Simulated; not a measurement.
A run on Ti5Al2C3 that went wrong

Intended: Ti5Al2C3, PBE, plane waves and PAW. The input:

```yaml
crystal:
  lattice:
    - [1.5365681492, 0.8871380346, 16.2062720596]
    - [-1.5365681492, 0.8871380346, 16.2062720596]
    - [0.0, -1.7742760691, 16.2062720596]
  atoms:
    - { symbol: Ti, position: [0.5, 0.5, 0.5] }
    - { symbol: Ti, position: [0.784806, 0.784806, 0.784806] }
    - { symbol: Ti, position: [0.690151, 0.690151, 0.690151] }
    - { symbol: Ti, position: [0.309849, 0.309849, 0.309849] }
    - { symbol: Ti, position: [0.215194, 0.215194, 0.215194] }
    - { symbol: Al, position: [0.596098, 0.596098, 0.596098] }
    - { symbol: Al, position: [0.403902, 0.403902, 0.403902] }
    - { symbol: C, position: [0.860022, 0.860022, 0.860022] }
    - { symbol: C, position: [0.139978, 0.139978, 0.139978] }
    - { symbol: C, position: [0.0, 0.0, 0.0] }
basis:
  ecutwfc: 420
kpoints:
  mp_grid: { grid: [12, 12, 12] }
hamiltonian:
  xc: pbe
scf:
  occupations: { method: gaussian, width: 0.1 }
  max_iter: 2
  convergence: { accept_max_iter: true }
  initial_density: { chi_scale: 0, normalization: atom }
output:
  forces: true
  stress: true
  eigenvalues: true
```

Command:

```bash
dft run input.yaml --threads 2 --pin off --max-ram 5120MiB --backend cpu --events-out ev --progress --plain --runs-dir out
```

Output, shortened (HF is the Harris–Foulkes energy, dr2 the density residual in eV):

```text
Warning: output.stress: scf.convergence.accept_max_iter lets an SCF close with its threshold on dr2 unmet. What such a close leaves in the stress no threshold then bounds, and a free energy that looks settled does not show it. To mend it, remove scf.convergence.accept_max_iter
basis.fft_grid_basis auto: the FFT boxes are laid along the combinations [[1, 0, -1], [0, 1, -1], [0, 0, 1]] of the cell's own vectors, 3.073, 3.073 and 16.303 Å long. The dense box has 24×24×120 points. Along the cell's own vectors, as sized, it would have 120×120×120, 25.00 times as many. Of the 12 symmetry operations that the crystal satisfies within crystal.symmetry.tolerance (time reversal apart …
Pseudopotential: Ti, paw, valence charge 12, recommended cutoff 420 eV (normal)
Pseudopotential: Al, paw, valence charge 3, recommended cutoff 420 eV (normal)
Pseudopotential: C, paw, valence charge 4, recommended cutoff 420 eV (normal)
Crystal: 10 atoms, lattice volume = 132.549 Å³
Basis set: ecut = 420 eV, 2575 PW (Γ), FFT grids on a1−a3, a2−a3, a3, exchange–correlation on 48×48×240 points (8 copies of the dense FFT grid, shifted against one another)
Bands: 49, of which v1, the nominal top of the filled ones, is band 39 counted from 1 (38 counted from 0)
Symmetry: 12 space group operations
Space group: R-3m (ITA 166), of the structure as read, at distance tolerance 5.1e-5 Å
k-points: 189 of 1728
Initial density: superposition of atomic densities
SCF iter   1: HF=-14344.369959 eV  Δρ=1.39e-1  dr2=5.57e1
SCF iter   2: F=-14321.719470 eV  HF=-14335.875799 eV  Δρ=4.71e-2  dr2=1.52e1
stopped at the declared iteration budget: scf.max_iter = 2 spent with dr2 = 1.5e1 eV against the standard gate 1.0e-7 eV (scf.convergence.accept_max_iter; the run is reported unconverged — every observable carries the unconverged density's error)
SCF 1 stopped at its iteration budget after 2 iterations (unconverged): F = -14321.719470 eV  dr2 = 1.52e1
SCF stopped at the declared iteration budget after 2 iterations (unconverged)
Free energy (F): -14321.719470 eV
E sigma→0 (E₀):  -14321.710314 eV
Entropy (-TS):   -0.018311 eV (-1.831 meV/atom)
Fermi energy:    11.975734 eV
--- Forces (eV/Å), atoms counted from 1 ---
  atom   1  Ti     0.00000000     0.00000000    -0.00000000
  atom   2  Ti     0.00000000     0.00000000     2.14799012
  atom   3  Ti     0.00000000    -0.00000000    -2.30391394
  atom   4  Ti     0.00000000     0.00000000     2.30391394
  atom   5  Ti     0.00000000    -0.00000000    -2.14799012
  atom   6  Al     0.00000000     0.00000000     0.07313914
  atom   7  Al     0.00000000    -0.00000000    -0.07313914
  atom   8  C      0.00000000    -0.00000000    -0.15135534
  atom   9  C      0.00000000     0.00000000     0.15135534
  atom  10  C      0.00000000     0.00000000    -0.00000000
--- Stress (GPa, compression-positive) ---
       10.461216       0.000000       0.000000
        0.000000      10.461216      -0.000000
        0.000000      -0.000000     -18.379382
  P = ⅓ Tr σ = 0.8477 GPa (8.477 kbar)
```

**Question.** What is wrong, and how is it cured?

**Answer.** The fault is an unconverged density accepted at the iteration limit. The numbers come from a density that isn't self-consistent. The cure is a higher limit and no acceptance.

The change to the input (which also takes the starting density of the reference run):

```diff
 scf:
-  max_iter: 2
-  convergence: { accept_max_iter: true }
-  initial_density: { chi_scale: 0, normalization: atom }
```

The mended run converges, with a largest force of 0.172 eV/Å, a pressure of 0.36 GPa.

The mended run took 98 s on 2 threads of Arm Neoverse N1, on a shared host, peak memory 1 GiB.